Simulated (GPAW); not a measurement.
# HoSb (Fm-3m) in GPAW: equation of state with mBEEF

Aim: the equation of state of HoSb with mBEEF.

All numbers are computed with GPAW 26.7.0; they aren't measurements. Logs are shortened: lines on timing, memory, paths and dates and some standing lists are left out, and cuts for length are marked. The log counts tension as positive stress, the text compression.

### 1 The structure

Symmetry: Fm-3m, No. 225, cubic system. The conventional cell has a = 6.130 Å, b = 6.130 Å, c = 6.130 Å, α = 90.00°, β = 90.00°, γ = 90.00°. Around Ho (site symmetry m-3m) lie 6 Sb at 3.06 Å. Sb (site symmetry m-3m) is surrounded by 6 Ho at 3.06 Å.

### 2 Equation of state, mBEEF, collinear spin, ferromagnetic start

Input file run.py:

```python
from ase.eos import EquationOfState
from ase.io import Trajectory, read
from ase.units import GPa
from gpaw import GPAW, PW

atoms = read('POSCAR')
atoms.set_initial_magnetic_moments([4.0, 0.0])

traj = Trajectory('eos.traj', 'w')
volumes, energies = [], []
for x in [0.94, 0.96, 0.98, 1.0, 1.02, 1.04, 1.06]:
    a = atoms.copy()
    a.set_cell(atoms.cell * x**(1 / 3), scale_atoms=True)
    calc = GPAW(mode=PW(800),
                xc='mBEEF',
                kpts={'size': (5, 5, 5), 'gamma': True},
                occupations={'name': 'fermi-dirac', 'width': 0.05},
                nbands=33,
                convergence={'density': 1e-05, 'energy': 1e-05},
                maxiter=150,
                txt=f'eos-{x:.2f}.txt')
    a.calc = calc
    energies.append(a.get_potential_energy(force_consistent=True))
    volumes.append(a.get_volume())
    p = -a.get_stress()[:3].mean() / GPa
    calc.write(f'eos-{x:.2f}.gpw')
    traj.write(a)
    print(f'{x:.2f} {volumes[-1]:10.4f} A^3 {energies[-1]:14.6f} eV {p:9.3f} GPa', flush=True)

v0, e0, B = EquationOfState(volumes, energies, eos='birchmurnaghan').fit()
print(f'V0 = {v0:.4f} A^3, E0 = {e0:.6f} eV, B0 = {B / GPa:.2f} GPa')
```

Input file POSCAR:

```
HoSb
1.0
    0.0000000000      3.0650000000      3.0650000000
    3.0650000000      0.0000000000      3.0650000000
    3.0650000000      3.0650000000      0.0000000000
Ho Sb
1 1
Direct
    0.0000000000      0.0000000000      0.0000000000
    0.5000000000      0.5000000000      0.5000000000
```

Potentials or basis: GPAW PAW data sets (gpaw-data 1.2.1), pw.

Launch:

```sh
> OMP_NUM_THREADS=1 python run.py
```

Output:

```text
__  _  _
 | _ |_)|_||  |
 |__||  | ||/\| - 26.7.0

Input parameters:
  mode=PW(ecut=800.0),
  convergence={'density': 1e-05, 'energy': 1e-05},
  kpts=MonkhorstPack(size=(5, 5, 5), gamma=True),
  maxiter=150,
  nbands=33,
  occupations=Occupations(name='fermi-dirac', width=0.05),
  xc=XC(name='mBEEF')

Diagonalizing LCAO Hamiltonian
Converting LCAO to pw mode

                Sb

       Ho

Atoms  # Å, Bohr magnetons
|   | symbol |        x |        y |        z |    initial magnetic moments |
|---|--------|----------|----------|----------|-----------------------------|
| 0 |     Ho | 0.000000 | 0.000000 | 0.000000 | ( 0.0000,  0.0000,  4.0000) |
| 1 |     Sb | 3.002431 | 3.002431 | 3.002431 | ( 0.0000,  0.0000,  0.0000) |

Unit cell  # Å
| periodic |        x |        y |        z |  lengths |    angles |
|----------|----------|----------|----------|----------|-----------|
|      yes | 0.000000 | 3.002431 | 3.002431 | 4.246079 | 60.000000 |
|      yes | 3.002431 | 0.000000 | 3.002431 | 4.246079 | 60.000000 |
|      yes | 3.002431 | 3.002431 | 0.000000 | 4.246079 | 60.000000 |

Number of symmetries: 48
Symmetry operations  # r_c * U_cc + t_c -> r_c
|    | kind |            matrix            |
|----|------|------------------------------|
|  0 |  σ   |  1, 0, 0,  1, 0,-1,  1,-1, 0 |
|  1 |  C2  |  1, 0, 0,  1,-1, 0,  1, 0,-1 |
|  2 |  E   |  1, 0, 0,  0, 1, 0,  0, 0, 1 |
|  3 |  σ   |  1, 0, 0,  0, 0, 1,  0, 1, 0 |
|  4 |  C4  |  1, 0,-1,  1, 0, 0,  1,-1, 0 |
|  5 |  S6  |  1, 0,-1,  1,-1, 0,  1, 0, 0 |
|  6 |  σ   |  1, 0,-1,  0, 1,-1,  0, 0,-1 |
|  7 |  C3  |  1, 0,-1,  0, 0,-1,  0, 1,-1 |
|  8 |  S6  |  1,-1, 0,  1, 0, 0,  1, 0,-1 |
|  9 |  C4  |  1,-1, 0,  1, 0,-1,  1, 0, 0 |
| 10 |  C3  |  1,-1, 0,  0,-1, 1,  0,-1, 0 |
| 11 |  σ   |  1,-1, 0,  0,-1, 0,  0,-1, 1 |
| 12 |  σ   |  0, 1, 0,  1, 0, 0,  0, 0, 1 |
| 13 |  C4  |  0, 1, 0,  0, 1,-1, -1, 1, 0 |
| 14 |  C3  |  0, 1, 0,  0, 0, 1,  1, 0, 0 |
| 15 |  S6  |  0, 1, 0, -1, 1, 0,  0, 1,-1 |
| 16 |  C2  |  0, 1,-1,  1, 0,-1,  0, 0,-1 |
| 17 |  σ   |  0, 1,-1,  0, 1, 0, -1, 1, 0 |
| 18 |  S4  |  0, 1,-1,  0, 0,-1,  1, 0,-1 |
| 19 |  C4  |  0, 1,-1, -1, 1, 0,  0, 1, 0 |
| 20 |  C3  |  0, 0, 1,  1, 0, 0,  0, 1, 0 |
| 21 |  σ   |  0, 0, 1,  0, 1, 0,  1, 0, 0 |
| 22 |  S6  |  0, 0, 1,  0,-1, 1, -1, 0, 1 |
| 23 |  C4  |  0, 0, 1, -1, 0, 1,  0,-1, 1 |
| 24 |  S4  |  0, 0,-1,  1, 0,-1,  0, 1,-1 |
| 25 |  C3  |  0, 0,-1,  0, 1,-1,  1, 0,-1 |
| 26 |  C2  |  0, 0,-1,  0,-1, 0, -1, 0, 0 |
| 27 |  S6  |  0, 0,-1, -1, 0, 0,  0,-1, 0 |
| 28 |  S4  |  0,-1, 1,  1,-1, 0,  0,-1, 0 |
| 29 |  C4  |  0,-1, 1,  0, 0, 1, -1, 0, 1 |
| 30 |  C2  |  0,-1, 1,  0,-1, 0,  1,-1, 0 |
| 31 |  σ   |  0,-1, 1, -1, 0, 1,  0, 0, 1 |
| 32 |  C3  |  0,-1, 0,  1,-1, 0,  0,-1, 1 |
| 33 |  S6  |  0,-1, 0,  0, 0,-1, -1, 0, 0 |
| 34 |  S4  |  0,-1, 0,  0,-1, 1,  1,-1, 0 |
| 35 |  C2  |  0,-1, 0, -1, 0, 0,  0, 0,-1 |
| 36 |  C2  | -1, 1, 0,  0, 1, 0,  0, 1,-1 |
| 37 |  S6  | -1, 1, 0,  0, 1,-1,  0, 1, 0 |
| 38 |  S4  | -1, 1, 0, -1, 0, 1, -1, 0, 0 |
| 39 |  C3  | -1, 1, 0, -1, 0, 0, -1, 0, 1 |
| 40 |  S6  | -1, 0, 1,  0, 0, 1,  0,-1, 1 |
| 41 |  C2  | -1, 0, 1,  0,-1, 1,  0, 0, 1 |
| 42 |  C3  | -1, 0, 1, -1, 1, 0, -1, 0, 0 |
| 43 |  S4  | -1, 0, 1, -1, 0, 0, -1, 1, 0 |
| 44 |  C2  | -1, 0, 0,  0, 0,-1,  0,-1, 0 |
| 45 |  i   | -1, 0, 0,  0,-1, 0,  0, 0,-1 |
| 46 |  σ   | -1, 0, 0, -1, 1, 0, -1, 0, 1 |
| 47 |  C2  | -1, 0, 0, -1, 0, 1, -1, 1, 0 |

BZ-sampling:
  Number of BZ points: 125
  Number of IBZ points: 10

  Monkhorst-Pack size: [5, 5, 5]
  Monkhorst-Pack shift: [0, 0, 0]

K-points  # in reciprocal-cell coordinates
|   |                                coordinates |     weight |
|---|--------------------------------------------|------------|
| 0 | (  0.00000000,   0.00000000,   0.00000000) | 0.00800000 |
| 1 | (  0.20000000,   0.20000000,   0.00000000) | 0.04800000 |
| 2 | (  0.20000000,   0.20000000,   0.20000000) | 0.06400000 |
| 3 | (  0.40000000,   0.20000000,  -0.20000000) | 0.19200000 |
| 4 | (  0.40000000,   0.20000000,   0.20000000) | 0.09600000 |
| 5 | (  0.40000000,   0.40000000,  -0.40000000) | 0.19200000 |
| 6 | (  0.40000000,   0.40000000,  -0.20000000) | 0.09600000 |
| 7 | (  0.40000000,   0.40000000,   0.00000000) | 0.04800000 |
| 8 | (  0.40000000,   0.40000000,   0.20000000) | 0.19200000 |
| 9 | (  0.40000000,   0.40000000,   0.40000000) | 0.06400000 |

Plane wave coefficients: 2812
Cutoff: 800.0 eV

Spin-components: 2 (collinear spins)
Bands:           33
Projectors:      14
Spin-degeneracy: 1
Datatype:        complex128

Parallelization:
  kpt:    1
  domain: 1
  band:   1

Density:
  Valence electrons: 36.0
  Components: 2
  Grid points: [28 28 28]
  Charge: 0.0  # |e|

Potential:
  Grid points: [28 28 28]

species:
  Ho:
    name:    Holmium
    Z:       67.0
    valence: 21
    core:    46
    charge:  0.0  # [|e|]
    compensation charges:
      type: gauss
      rc: 0.35  # [Å]
      lmax: 2
    cutoffs:
      filter: 1.17  # [Å]
      core: 1.75  # [Å]
    projectors
    | kind |    occ | energy [eV] | rcut [Å] |
    |------|--------|-------------|----------|
    |   5s |  2.000 |     -50.378 |    1.164 |
    |   6s |  2.000 |      -3.789 |    1.164 |
    |   5p |  6.000 |     -25.868 |    1.164 |
    |   6p |  0.000 |      -1.147 |    1.164 |
    |   5d |  0.000 |      -1.042 |    1.164 |
    |   4f | 11.000 |      -3.138 |    1.164 |
    |    d |        |      26.169 |    1.164 |
    |    f |        |      24.074 |    1.164 |

    Using partial waves for Ho as LCAO basis

  Sb:
    name:    Antimony
    Z:       51.0
    valence: 15
    core:    36
    charge:  0.0  # [|e|]
    compensation charges:
      type: gauss
      rc: 0.36  # [Å]
      lmax: 2
    cutoffs:
      filter: 2.23  # [Å]
      core: 2.23  # [Å]
    projectors
    | kind |    occ | energy [eV] | rcut [Å] |
    |------|--------|-------------|----------|
    |   5s |  2.000 |     -12.815 |    1.154 |
    |   5p |  3.000 |      -4.830 |    1.233 |
    |   4d | 10.000 |     -33.514 |    1.196 |
    |    s |        |      14.396 |    1.154 |
    |    p |        |      22.381 |    1.233 |
    |    d |        |      -6.303 |    1.196 |

    Using partial waves for Sb as LCAO basis

Reference energy: -519588.517760  # eV

eigensolver:
  PPCG
  Converge bands: occupied
  niter=2

density mixing:
  MSR1-Mixer
  Pratt-step length: 0.05
  Maximum mixing coefficient: 0.75
  Old densities: 10
  SVD Regularization: 0.005
  Good broyden scale: 1.0
  Trust region scale: 1.0
  Backstep threshold: 4.0
  History deletion threshold: 6.0
  Fourier metric: weight=20.0, sigma=0.015

occupation numbers:
  Fermi-Dirac:
    width: 0.0500  # eV

poisson solver:
  ecut: 6400.0  # eV

xc functional:
  name: mBEEF with 2 nearest neighbor stencil

convergence criteria:
- Maximum integral of absolute [dens]ity change: 1e-05 electrons / valence electron
- Maximum [total energy] change in last 3 cyles: 1e-05 eV / valence electron
- Maximum integral of absolute [eigenst]ate change: 4e-08 eV^2 / valence electron
maximum number of iterations: 150

SCF iterations
|iter     | |      energy | eigst |  dens |  magmom |
|---------|-|-------------|-------|-------|---------|
|iter:   1| | -405.686636 | +0.31 |       |  +3.8306|
|iter:   2| | -374.564223 | -0.25 | -0.50 |  +3.6432|
|iter:   3| | -375.460249 | -0.73 | -0.89 |  +3.5461|
|iter:   4| | -374.652422 | -1.11 | -0.97 |  +3.5841|
|iter:   5| | -374.378218 | -2.21 | -1.16 |  +3.6140|
|iter:   6| | -374.567334 | -1.91 | -1.38 |  +3.6966|
|iter:   7| | -374.464953 | -1.67 | -1.39 |  +3.7164|
|iter:   8| | -374.460631 | -2.82 | -1.60 |  +3.6778|
|iter:   9| | -374.480150 | -2.59 | -2.13 |  +3.6983|
|iter:  10| | -374.516480 | -3.36 | -2.51 |  +3.7426|
|iter:  11| | -374.536078 | -3.35 | -2.50 |  +3.7540|
|iter:  12| | -374.553864 | -2.91 | -2.77 |  +3.7497|
|iter:  13| | -374.552245 | -3.72 | -2.69 |  +3.7469|
|iter:  14| | -374.553862 | -4.46 | -3.39 |  +3.7494|
|iter:  15| | -374.552967 | -5.19 | -3.55 |  +3.7507|
|iter:  16| | -374.553571 | -5.39 | -3.92 |  +3.7524|
|iter:  17| | -374.553467 | -6.55 | -4.53 |  +3.7525|
|iter:  18| | -374.553501c| -7.66c| -4.74 |  +3.7527|
|iter:  19| | -374.553497c| -7.96c| -5.31c|  +3.7527|

Converged in 19 steps
Energy contributions relative to reference atoms: (reference = -519588.517760)

Energy contributions:
  Kinetic:          10.919270
  Coulomb:         -10.556242
  Zero:              1.006939
  External:          0.000000
  Xc:             -375.871096
  Entropy:          -0.104736
  Spinorbit:         0.000000
  ----------------------------
  Free energy:    -374.605865
  Extrapolated:   -374.553497

dipole moment: (-30.538230, -30.538230, -30.538230)  # |e|*Ang

Total magnetic moment: (0.000000, 0.000000, 3.752745)

Local magnetic moments
|        x |        y |        z |
|----------|----------|----------|
| 0.000000 | 0.000000 | 3.615841 |  # Ho   0
| 0.000000 | 0.000000 | 0.036203 |  # Sb   1

Fermi level: 7.741
Eigenvalues  # (at kpt = [0.000, 0.000, 0.000])
| band index |      eig [eV] | occ [0-1] |      eig [eV] | occ [0-1] |
|------------|---------------|-----------|---------------|-----------|
|          0 |       -40.628 |     1.000 |       -39.149 |     1.000 |
|        ... |               |           |               |           |
|          7 |       -15.276 |     1.000 |       -14.194 |     1.000 |
|          8 |       -15.275 |     1.000 |       -14.194 |     1.000 |
|          9 |        -2.477 |     1.000 |        -2.347 |     1.000 |
|         10 |         3.578 |     1.000 |         7.211 |     1.000 |
|         11 |         4.065 |     1.000 |         7.211 |     1.000 |
|         12 |         4.065 |     1.000 |         7.211 |     1.000 |
[... 8 lines left out ...]
|         21 |         9.726 |     0.000 |        10.102 |     0.000 |
|         22 |         9.726 |     0.000 |        10.102 |     0.000 |
|        ... |               |           |               |           |
|         32 |        21.988 |     0.000 |        22.623 |     0.000 |

No gap
No difference between direct/indirect transitions

Stress tensor  # eV/Ang^3
|         x |         y |         z |
|-----------|-----------|-----------|
| -0.037952 |  0.000000 |  0.000000 |
|  0.000000 | -0.037952 |  0.000000 |
|  0.000000 |  0.000000 | -0.037952 |

# Writing to eos-0.94.gpw (mode='')
```

Run time: 34 min. Hardware: 1 thread of Arm Neoverse V1, shared host; peak memory 4.7 GiB.

What came out:

```
Equilibrium volume : 30.05 Å³/atom (rough: see the caveat)
Bulk modulus       : 47 GPa (rough)
```

Energy against volume, from the lowest point:
```
volume (Å³/atom)  energy (meV/atom)
          27.066              52.21
          27.642              32.79
          28.217              18.37
          28.793               8.32
          29.369               2.33
          29.945               0.00
          30.521               1.01
```

Caveat: one-centre terms of the f shell are cut off; the magnetic or orbital state may not be the lowest; the PAW data sets were made with another functional, which shifts forces and pressure a little; spin-orbit coupling is left out, which moves the levels of the heavy elements; without U or exact exchange the f levels are misplaced, which can shift volumes. The state reached can hang on the start; a lower one may exist.
